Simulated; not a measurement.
CoCN:

```xyz
3
Lattice="1.4020 0.8094 3.6070 -1.4020 0.8094 3.6070 0.0000 -1.6189 3.6070" Properties=species:S:1:pos:R:3 pbc="T T T"
Co    0.0000    0.0000    0.0271
N     0.0000    0.0000    6.0797
C     0.0000    0.0000    4.8141
```

The cell comes from a database or a generator and needn't be the stable form of this composition.

Base run:

```yaml
Program: an electronic-structure code
Functional: PBE
Potentials_or_basis: built-in PAW
Cutoff: "420 eV (not typed: the program's choice for these potentials)"
k_mesh: 11 × 11 × 11
Occupations: fermi-dirac, width 0.05 eV
Spin: collinear spin, ferromagnetic start
Starting_moments: "[2.0, 0.0, 0.0] μB"
Hubbard_terms: Co d U = 6 eV
```

Its results: band gap on the k mesh 0.16 eV, indirect (least direct gap 0.37 eV); pressure 29.3 GPa; net moment 2.00 μB per cell; site moments Co +1.60; N +0.07; C +0.03 μB; largest force 6.019 eV/Å.

Problem. The run is repeated on the same cell with these changes: hubbard terms from Co d U = 6 eV to Co d U = 5 eV. What comes out?

Solution. Band gap on the k mesh none (metal or under the smearing width); pressure 24.4 GPa; net moment 1.93 μB per cell; site moments Co +1.55; N +0.07; C +0.03 μB; largest force 4.995 eV/Å.

Caveats: the magnetic or orbital state may not be the lowest; a cell with one magnetic atom can't hold antiferromagnetic order, which such compounds often take; forces of over 1 eV/Å show positions far from the minimum, so gaps and moduli don't describe the material at rest; the density of states is complete only up to the lowest level of the last band computed; the pressure on the cell as given is tens of GPa (some runs); odd divisions of the mesh miss points on the zone boundary, where band edges often lie, so the gap on the mesh can be too wide (some runs).

A k mesh can miss the band edges.

Cost: of two timed runs behind this (inputs of 3 atoms), the shorter took 99 s of wall time and the longer 2 min, on 2 threads of Arm Neoverse V1. Launch command: `dft run input.yaml --threads 2 --pin off --max-ram 5632MiB --backend cpu --events-out ev --progress --plain --runs-dir out`. The hosts were shared, and the program was a development build.
